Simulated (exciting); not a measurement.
# MgTe (Fm-3m) in exciting: further runs

The runs below take MgTe through Wannier functions, TDDFT spectrum, with PBE.

Everything below comes from runs of exciting sodium. Logs are shortened: lines on timing, memory, paths and dates and some standing lists are left out, and cuts for length are marked.

## 1. Starting point

The structure is cubic, space group Fm-3m (No. 225). Conventional cell: a = 5.945 Å, b = 5.945 Å, c = 5.945 Å, α = 90.00°, β = 90.00°, γ = 90.00°. Te (site symmetry m-3m) has 6 Mg at 2.97 Å as nearest neighbours. Mg (site symmetry m-3m) is surrounded by 6 Te at 2.97 Å.

The cell comes from a database or a generator and needn't be the stable form of this composition.

## 2. Wannier functions, PBE

Input file input.xml:

```xml
<input>
  <title>MgTe</title>
  <structure speciespath="./" tshift="false">
    <crystal scale="1">
      <basevect>0.000000000000 5.617012899947 5.617012899947</basevect>
      <basevect>5.617012899947 0.000000000000 5.617012899947</basevect>
      <basevect>5.617012899947 5.617012899947 0.000000000000</basevect>
    </crystal>
    <species speciesfile="Te.xml" rmt="2.3">
      <atom coord="0.500000000000 0.500000000000 0.500000000000"/>
    </species>
    <species speciesfile="Mg.xml" rmt="2">
      <atom coord="0.000000000000 0.000000000000 0.000000000000"/>
    </species>
  </structure>
  <groundstate do="fromscratch" ngridk="5 5 5" rgkmax="6.3" gmaxvr="14" lmaxapw="10" lmaxmat="10" lmaxvr="8" xctype="GGA_PBE" stype="Gaussian" swidth="0.00018375" nempty="10" ValenceRelativity="iora*" epsengy="1e-05" epspot="1e-05" maxscl="60" outputlevel="normal"/>
  <properties>
    <wannier do="fromscratch">
      <group fst="11" lst="13" method="opfmax"/>
    </wannier>
  </properties>
</input>
```

Potentials or basis: all-electron LAPW+lo, shipped species files, valence relativity iora*.

Launch:

```
> OMP_NUM_THREADS=1 exciting_smp
```

INFO.OUT:

```text
================================================================================
EXCITING SODIUM started
[... 10 lines left out ...]

 Lattice vectors (cartesian) :
      0.0000000000      5.6170128999      5.6170128999
      5.6170128999      0.0000000000      5.6170128999
      5.6170128999      5.6170128999      0.0000000000

 Reciprocal lattice vectors (cartesian) :
     -0.5592995262      0.5592995262      0.5592995262
      0.5592995262     -0.5592995262      0.5592995262
      0.5592995262      0.5592995262     -0.5592995262

 Unit cell volume                           :     354.4428822449
 Brillouin zone volume                      :       0.6998312729

 Species :    1 (Te)
     parameters loaded from                 :    Te.xml
     name                                   :    tellurium
     nuclear charge                         :     -52.00000000
     electronic charge                      :      52.00000000
     atomic mass                            :  232600.57070000
     muffin-tin radius                      :       2.30000000
     # of radial points in muffin-tin       :     400

     atomic positions (lattice) :
       1 :   0.50000000  0.50000000  0.50000000

 Species :    2 (Mg)
     parameters loaded from                 :    Mg.xml
     name                                   :    magnesium
     nuclear charge                         :     -12.00000000
     electronic charge                      :      12.00000000
     atomic mass                            :   44305.30463000
     muffin-tin radius                      :       2.00000000
     # of radial points in muffin-tin       :     300

     atomic positions (lattice) :
       1 :   0.00000000  0.00000000  0.00000000

 Total number of atoms per unit cell        :       2

 Spin treatment                             :    spin-unpolarised

 Number of Bravais lattice symmetries       :      48
 Number of crystal symmetries               :      48

 k-point grid                               :       5    5    5
 Total number of k-points                   :      10
 k-point set is reduced with crystal symmetries

 R^MT_min * |G+k|_max (rgkmax)              :       6.30000000
 Species with R^MT_min                      :       2 (Mg)
 Maximum |G+k| for APW functions            :       3.15000000
 Maximum |G| for potential and density      :      14.00000000

 G-vector grid sizes                        :      36    36    36
 Total number of G-vectors                  :   16361

 Maximum angular momentum used for
     APW functions                          :      10
     computing H and O matrix elements      :      10
     potential and density                  :       8
     inner part of muffin-tin               :       2

 Total nuclear charge                       :     -64.00000000
 Total electronic charge                    :      64.00000000
 Total core charge                          :      38.00000000
 Total valence charge                       :      26.00000000

 Number of empty states                     :      10
 Total number of valence states             :      24

 Maximum Hamiltonian size                   :     216
 Maximum number of plane-waves              :     194
 Total number of local-orbitals             :      22

 Exchange-correlation type                  :      20
     Perdew-Burke-Ernzerhof, Phys. Rev. Lett. 77, 3865 (1996)
     Generalised gradient approximation (GGA)

 Smearing scheme                            :    Gaussian
 Smearing width                             :       0.00018375

 Using multisecant Broyden potential mixing
[... 16 lines left out ...]
+ SCF iteration number :    1                                                  +
++++++++++++++++++++++++++++++++++++++++++++++++++++++++++++++++++++++++++++++++
 Total energy                               :     -6999.95241092
 _______________________________________________________________
 Fermi energy                               :         0.18790079
 Kinetic energy                             :      7386.95547267
 Coulomb energy                             :    -14194.18310862
 Exchange energy                            :      -189.45751664
 Correlation energy                         :        -3.26725834

 DOS at Fermi energy (states/Ha/cell)       :         0.00000000

 Electron charges :
     core                                   :        38.00000000
     core leakage                           :         0.00213698
     valence                                :        26.00000000
     interstitial                           :         4.57567909
     charge in muffin-tin spheres :
                  atom     1    Te          :        49.22478602
                  atom     2    Mg          :        10.19953489
     total charge in muffin-tins            :        59.42432091
     total charge                           :        64.00000000

 Estimated fundamental gap                  :         0.04797614
        valence-band maximum at    1      0.0000  0.0000  0.0000
     conduction-band minimum at    8      0.4000  0.4000  0.0000

++++++++++++++++++++++++++++++++++++++++++++++++++++++++++++++++++++++++++++++++
+ SCF iteration number :    2                                                  +
++++++++++++++++++++++++++++++++++++++++++++++++++++++++++++++++++++++++++++++++
 Total energy                               :     -6998.17471340
 _______________________________________________________________
 Fermi energy                               :         0.18835690
 Kinetic energy                             :      7388.08036604
 Coulomb energy                             :    -14193.56290527
 Exchange energy                            :      -189.42475708
 Correlation energy                         :        -3.26741709

 DOS at Fermi energy (states/Ha/cell)       :         0.00000000

 Electron charges :
     core                                   :        38.00000000
     core leakage                           :         0.00214902
     valence                                :        26.00000000
     interstitial                           :         4.61567051
     charge in muffin-tin spheres :
                  atom     1    Te          :        49.17075238
                  atom     2    Mg          :        10.21357711
     total charge in muffin-tins            :        59.38432949
     total charge                           :        64.00000000

 Estimated fundamental gap                  :         0.04018016
        valence-band maximum at    1      0.0000  0.0000  0.0000
     conduction-band minimum at    8      0.4000  0.4000  0.0000

 RMS change in effective potential (target) :  0.319438      ( 0.100000E-04)
 Absolute change in total energy   (target) :   1.77770      ( 0.100000E-04)
 Charge distance                   (target) :  0.189974E-02  ( 0.100000E-04)

++++++++++++++++++++++++++++++++++++++++++++++++++++++++++++++++++++++++++++++++
+ SCF iteration number :    3                                                  +
++++++++++++++++++++++++++++++++++++++++++++++++++++++++++++++++++++++++++++++++
 Total energy                               :     -6997.40983720
 _______________________________________________________________
 Fermi energy                               :         0.18807738
 Kinetic energy                             :      7388.56336021
 Coulomb energy                             :    -14193.29559419
 Exchange energy                            :      -189.41004087
 Correlation energy                         :        -3.26756234
[... 419 lines left out ...]
 Electron charges :
     core                                   :        38.00000000
     core leakage                           :         0.00213799
     valence                                :        26.00000000
     interstitial                           :         4.65784596
     charge in muffin-tin spheres :
                  atom     1    Te          :        49.10678660
                  atom     2    Mg          :        10.23536744
     total charge in muffin-tins            :        59.34215404
     total charge                           :        64.00000000

 Estimated fundamental gap                  :         0.02989068
        valence-band maximum at    1      0.0000  0.0000  0.0000
     conduction-band minimum at    8      0.4000  0.4000  0.0000

 RMS change in effective potential (target) :  0.457566E-07  ( 0.100000E-04)
 Absolute change in total energy   (target) :  0.245107E-05  ( 0.100000E-04)
 Charge distance                   (target) :  0.115792E-08  ( 0.100000E-04)

++++++++++++++++++++++++++++++++++++++++++++++++++++++++++++++++++++++++++++++++
+ SCF iteration number :   17                                                  +
++++++++++++++++++++++++++++++++++++++++++++++++++++++++++++++++++++++++++++++++
 Total energy                               :     -6997.28909909
 _______________________________________________________________
 Fermi energy                               :         0.18497699
 Kinetic energy                             :      7388.48002619
 Coulomb energy                             :    -14193.09784515
 Exchange energy                            :      -189.40359823
 Correlation energy                         :        -3.26768190

 DOS at Fermi energy (states/Ha/cell)       :         0.00000000

 Electron charges :
     core                                   :        38.00000000
     core leakage                           :         0.00213799
     valence                                :        26.00000000
     interstitial                           :         4.65784592
     charge in muffin-tin spheres :
                  atom     1    Te          :        49.10678665
                  atom     2    Mg          :        10.23536743
     total charge in muffin-tins            :        59.34215408
     total charge                           :        64.00000000

 Estimated fundamental gap                  :         0.02989069
        valence-band maximum at    1      0.0000  0.0000  0.0000
     conduction-band minimum at    8      0.4000  0.4000  0.0000

 RMS change in effective potential (target) :  0.148613E-07  ( 0.100000E-04)
 Absolute change in total energy   (target) :  0.102030E-05  ( 0.100000E-04)
 Charge distance                   (target) :  0.226513E-08  ( 0.100000E-04)

++++++++++++++++++++++++++++++++++++++++++++++++++++++++++++++++++++++++++++++++
| Convergency criteria checked for the last 2 iterations                       +
| Convergence targets achieved. Performing final SCF iteration                 +
++++++++++++++++++++++++++++++++++++++++++++++++++++++++++++++++++++++++++++++++
 Total energy                               :     -6997.28909821
 _______________________________________________________________
 Fermi energy                               :         0.18497699
 Kinetic energy                             :      7388.48002677
 Coulomb energy                             :    -14193.09784488
 Exchange energy                            :      -189.40359821
 Correlation energy                         :        -3.26768190

 DOS at Fermi energy (states/Ha/cell)       :         0.00000000

 Electron charges :
     core                                   :        38.00000000
     core leakage                           :         0.00213799
     valence                                :        26.00000000
     interstitial                           :         4.65784594
     charge in muffin-tin spheres :
                  atom     1    Te          :        49.10678662
                  atom     2    Mg          :        10.23536744
     total charge in muffin-tins            :        59.34215406
     total charge                           :        64.00000000

 Estimated fundamental gap                  :         0.02989069
        valence-band maximum at    1      0.0000  0.0000  0.0000
     conduction-band minimum at    8      0.4000  0.4000  0.0000

++++++++++++++++++++++++++++++++++++++++++++++++++++++++++++++++++++++++++++++++
[... 12 lines left out ...]
| EXCITING SODIUM stopped                                                      =
================================================================================
```

It took 35 s on 1 thread of Arm Neoverse V1, shared host; peak memory 0.2 GiB.

What came out:

```yaml
Band_gap_on_the_k_mesh: 0.81 eV, indirect (least direct gap 2.20 eV)
All_electrons_inside_the_program's_atomic_spheres: Te 49.11; Mg 10.24 (radii Te 2.3, Mg 2.0 bohr)
Total_Wannier_spread: 8.97 Å² over 3 functions
```

Levels at points of the mesh, in eV from the valence-band top:
```
           k point  band 10  band 11  band 12  band 13  band 14  band 15  band 16  band 17
(0.00, 0.00, 0.00)   -11.42     0.00     0.00     0.00     2.20     6.04     6.04     6.04
```

Wannier centres (Å) and spreads (Å²):
| function | x | y | z | spread |
| --- | --- | --- | --- | --- |
| 1 | 2.972 | 2.972 | 2.972 | 2.990 |
| 2 | 2.972 | 2.972 | 2.972 | 2.990 |
| 3 | 2.972 | 2.972 | 2.972 | 2.990 |

Caveat: spin-orbit coupling is left out, which moves the levels of the heavy elements; an odd mesh through Γ misses points on the zone boundary, where band edges often lie.

[end of part 1 of 2]
